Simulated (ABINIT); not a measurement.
# MgBr2 in ABINIT: convergence with nband

Crystal: MgBr2.

```
Br Mg
1.0
     3.81000    0.00000    0.00000
    -1.90500    3.29956    0.00000
     0.00000    0.00000    6.26000
Br Mg
2 1
Direct
  0.66667 0.33333 0.75000
  0.33333 0.66667 0.25000
  0.00000 0.00000 0.00000
```

| Quantity | Value |
| --- | --- |
| Program | ABINIT 10.8.3 (patched build) |
| Task | single point |
| Functional | BLYP |
| Potentials or basis | unnamed-code NC PBE |
| Cutoff | 1143 eV |
| k mesh | 7 × 7 × 4 |
| Occupations | gaussian, width 0.05 eV |
| Spin | no spin polarisation |

These are the settings of the first run; the series varies nband, with any setting tied to it.

Hardware: 1 thread of Arm Neoverse V2 (shared host).

| nband | energy less the tightest run, at zero smearing (meV/atom) | SCF cycles | CPU time (s) | peak memory (GiB) |
| --- | --- | --- | --- | --- |
| 13 | 0.00 | 11 | 83 | 0.13 |
| 14 | 0.00 | 11 | 88 | 0.14 |
| 15 | 0.00 | 11 | 97 | 0.14 |
| 16 | 0.00 | 11 | 100 | 0.14 |
| 17 | 0.00 | 11 | 110 | 0.15 |
| 20 | 0.00 | 11 | 130 | 0.15 |
| 26 | 0.00 | 11 | 180 | 0.17 |

Against the tightest run, the energy stays within 1 meV/atom from 13 on. The tightest run that finished is the yardstick and may itself not be fully converged.
